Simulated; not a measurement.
# Na2Te: straining the crystal, uniaxial strain along c

One table from this session's results is given with a row withheld; the runs are named, their logs left out.

The COD entry's cell or inner coordinates are ideal or old and differ from later refinements, so a difference from it is no clean test against experiment.

Method: DFT PBEsol, scalar-relativistic, plane waves, PAW.

2 further runs of the same task are left out: 2 set aside as unsound or not needed.

## Starting point

The structure is cubic, space group Fm-3m (No. 225). The conventional cell has a = 7.246 Å, b = 7.246 Å, c = 7.246 Å, α = 90.00°, β = 90.00°, γ = 90.00°. Na (site symmetry -43m) has 4 Te at 3.14 Å in its first shell of neighbours. Around Te (site symmetry m-3m) lie 8 Na at 3.14 Å.

As a file:

```
CELL_PARAMETERS angstrom
3.62276 3.62276 0.00000
-3.62276 3.62276 0.00000
0.00000 0.00000 7.24551
ATOMIC_POSITIONS crystal
Na 0.00000 0.50000 0.75000
Na 0.50000 0.00000 0.75000
Na 0.50000 0.00000 0.25000
Na 0.00000 0.50000 0.25000
Te 0.00000 0.00000 0.00000
Te 0.50000 0.50000 0.50000
```

The unstrained cell comes from an earlier run at this level (6 atoms, E(σ→0) -19711.9215 eV, gap 2.02 eV over the zone).

Set-up of the first run:

input.yaml reads:

```yaml
crystal:
  lattice:
    - [3.6363412323, 3.6363412323, 0.0]
    - [-3.6363412323, 3.6363412323, 0.0]
    - [0.0, 0.0, 7.1368291184]
  atoms:
    - { symbol: Na, position: [0.0, 0.5, 0.75] }
    - { symbol: Na, position: [0.5, 0.0, 0.75] }
    - { symbol: Na, position: [0.5, 0.0, 0.25] }
    - { symbol: Na, position: [0.0, 0.5, 0.25] }
    - { symbol: Te, position: [0.0, 0.0, 0.0] }
    - { symbol: Te, position: [0.5, 0.5, 0.5] }
basis:
  ecutwfc: 420
kpoints:
  mp_grid: { grid: [6, 6, 4] }
hamiltonian:
  xc: pbesol
scf:
  occupations: { method: gaussian, width: 0.02 }
output:
  forces: true
  stress: true
  eigenvalues: true
  write_density: true
  write_potential: true
  elf: true
  volumetric_format: npy
relax:
  adjacent_minimum: "off"
  f_tol: 0.008
  max_steps: 40
  cell: { stress_tol: 0.015, fix: [c, angles] }
```

Launch:

```bash
dft run input.yaml --threads 1 --pin off --max-ram 2560MiB --backend cpu --events-out ev --progress --plain --runs-dir out
```

Steps of the session up to this table: At -1.5 %; Seeking the band edges at -1.5 %; Strain +1.5 %; Band edges over the zone at +1.5 %; The cell strained by -3.0 %; Band edges over the zone at -3.0 %; Strain +3.0 %; The gap over the whole zone at +3.0 %; Strain -4.5 %; Band edges over the zone at -4.5 %; At +4.5 %; Seeking the band edges at +4.5 %.

One of the session's tables, all rows but one given; the rest of the session is left out.

Lengths are those of the vectors of the cell that was run; stresses in GPa:

| strain (%) | ΔE (meV/atom) | a (Å) | b (Å) | c (Å) | gap (eV) |
| --- | --- | --- | --- | --- | --- |
| -4.5 | 5.5 | 5.191 | 5.191 | 6.919 | 1.99 |
| -3.0 | 2.4 | 5.168 | 5.168 | 7.028 | 2.00 |
| -1.5 | ? | ? | ? | ? | ? |
| +0.0 | 0.0 | 5.123 | 5.123 | 7.246 | 2.02 |
| +1.5 | 0.6 | 5.104 | 5.104 | 7.354 | 1.99 |
| +3.0 | 2.4 | 5.085 | 5.085 | 7.463 | 1.95 |
| +4.5 | 5.3 | 5.065 | 5.065 | 7.572 | 1.91 |

Q: Estimate the row for strain (%) = -1.5 from the others.

Worked estimate for «ΔE (meV/atom)». A straight line through the neighbours (-3.0, 2.4) and (0.0, 0.0) gives 2.4 + (0.0 − 2.4) × (-1.5 + 3.0) / (0.0 + 3.0) = 1.2; a parabola fitted to 4 rows on both sides gives 0.6.

The run gave: ΔE (meV/atom): 0.6; a (Å): 5.145; b (Å): 5.145; c (Å): 7.137; gap (eV): 2.01. In «ΔE (meV/atom)» the line misses by +0.6 and the parabola by 0.0.

ΔE is over the unstrained cell. Stress in GPa, positive in compression, on the Cartesian axes of the input. Gaps are Kohn-Sham gaps over the whole zone.

Caveats from the session: The gap runs from 1.99 eV at -4.5 % through 2.02 to 1.91 eV at +4.5 %.

Time and hardware: 15 timed runs behind this (inputs of 3 to 6 atoms) took 10 to 57 s of wall time each (median 38 s), on one thread of Arm Neoverse V1. Among them: PBEsol single point (6 atoms), 13 s; PBEsol cell relaxation (7 runs, 3 to 6 atoms), 10 to 57 s each. The times give a sense of scale, and aren't a controlled comparison. The hosts were shared with other jobs. The program was a development build.
